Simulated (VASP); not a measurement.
The system is TiAs.

```
CELL_PARAMETERS angstrom
3.68019 0.00000 0.00000
-1.84009 3.18714 0.00000
0.00000 0.00000 6.02367
ATOMIC_POSITIONS crystal
As 0.33333 0.66667 0.25000
As 0.66667 0.33333 0.75000
Ti 0.00000 0.00000 0.00000
Ti 0.00000 0.00000 0.50000
```

The cell is a database's computed one.

```yaml
Program: VASP 6.6.1
Task: single point
Functional: PBEsol
Potentials_or_basis: VASP PAW PBE potentials, release 64 (As, Ti_sv)
Cutoff: 520 eV
k_mesh: 8 × 8 × 5
Occupations: fermi-dirac, width 0.05 eV
Spin: no spin polarisation
```

On this cell: pressure -3.2 GPa; largest force under 0.003 eV/Å; band gap on the k mesh none (metal or under the smearing width).

The same run follows on a disturbed copy (atoms moved at random, drawn with an rms of 0.05 Å):

```
As Ti
1.0
     3.68019    0.00000    0.00000
    -1.84009    3.18714    0.00000
     0.00000    0.00000    6.02367
As Ti
2 2
Cartesian
  0.0400 2.1339 1.4846
  1.8641 1.1089 4.5370
  -0.0194 -0.0221 -0.0149
  0.0015 0.0215 2.9072
```

What does the disturbed cell give?

The energy (extrapolated to zero smearing) moves by +20.1 meV/atom; pressure -2.6 GPa; largest force 0.960 eV/Å; band gap on the k mesh none (metal or under the smearing width).

Forces in eV/Å, atoms in the order of the input:
```
As  -0.429 -0.052 -0.182
As  -0.188 -0.392 -0.634
Ti   0.409  0.466 -0.121
Ti   0.208 -0.022  0.937
```

Stress tensor (GPa, compression positive):
```
-3.65  0.48  0.06
 0.48 -2.59  0.15
 0.06  0.15 -1.64
```

Caveats: the PAW data sets were made with another functional, which shifts forces and pressure a little.

Of two timed runs behind this (PBEsol single point; inputs of 4 atoms), the shorter needed 40 s of wall time and the longer 3.1 min, on one MPI rank of Intel Xeon Platinum 8559C (Emerald Rapids). Launch command: `mpirun -np 1 vasp_std > vasp.out`. The hosts were shared, so the times are rough.
